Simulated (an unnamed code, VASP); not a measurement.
# BiTe3 in VASP and in the unnamed code

The input INCAR:

```
PREC = Accurate
ENCUT = 520
EDIFF = 1E-7
ISMEAR = 0
SIGMA = 0.1
LREAL = False
LASPH = True
NELM = 100
ALGO = Fast
ISIF = 2
LWAVE = False
LCHARG = False
GGA = PE
NBANDS = 24
```

KPOINTS

```
Automatic mesh
0
Gamma
  12 12 12
```

Contents of POSCAR:

```
BiTe3
1.0
    2.2258923321      1.2851195371      8.6751774450
   -2.2258923321      1.2851195371      8.6751774450
    0.0000000000     -2.5702390743      8.6751774450
Bi Te
1 3
Direct
    0.3911775148      0.3911775148      0.3911775148
    0.2310441565      0.2310441565      0.2310441565
    0.9683917101      0.9683917101      0.9683917101
    0.8078856186      0.8078856186      0.8078856186
```

Input for the unnamed code:

```yaml
crystal:
  lattice:
    - [2.2258923321, 1.2851195371, 8.675177445]
    - [-2.2258923321, 1.2851195371, 8.675177445]
    - [0.0, -2.5702390743, 8.675177445]
  atoms:
    - { symbol: Bi, position: [0.3911775148, 0.3911775148, 0.3911775148] }
    - { symbol: Te, position: [0.2310441565, 0.2310441565, 0.2310441565] }
    - { symbol: Te, position: [0.9683917101, 0.9683917101, 0.9683917101] }
    - { symbol: Te, position: [0.8078856186, 0.8078856186, 0.8078856186] }
basis:
  ecutwfc: 420
kpoints:
  mp_grid: { grid: [12, 12, 12] }
hamiltonian:
  xc: pbe
scf:
  occupations: { method: gaussian, width: 0.1 }
output:
  forces: true
  stress: true
  eigenvalues: true
```

Alike in both runs: task single point; functional PBE; k mesh 12 × 12 × 12; occupations gaussian, width 0.1 eV; no spin polarisation.

```csv
,VASP,unnamed code
version,VASP 6.6.1,unnamed code
potentials or method,"VASP PAW PBE potentials, release 64 (Bi_d, Te)","scalar-relativistic, plane waves, PAW"
plane-wave cutoff (eV),520,420
valence electrons in the cell,33,63
```

The unnamed code gave:

| Quantity | Value |
| --- | --- |
| gap on the k mesh at the Fermi level (eV) | none |
| pressure (GPa) | -3.5 |
| largest component of the traceless stress (GPa) | 1.13 |
| rms of the force components (eV/Å) | 0.443 |

**Question.** What did VASP give for the same quantities?

**Answer.** gap on the k mesh at the Fermi level (eV): none; pressure (GPa): -3.6; largest component of the traceless stress (GPa): 1.13; rms of the force components (eV/Å): 0.442.

Atom by atom the forces differ by 0.001 eV/Å (rms over components). A gap of «none» marks a metal or a gap that the smearing closes. The two sets of potentials don't hold the same shells in valence.

Caveats: spin-orbit coupling is left out, which moves the levels of the heavy elements; forces of over 1 eV/Å show positions far from the minimum, so gaps and moduli don't describe the material at rest.
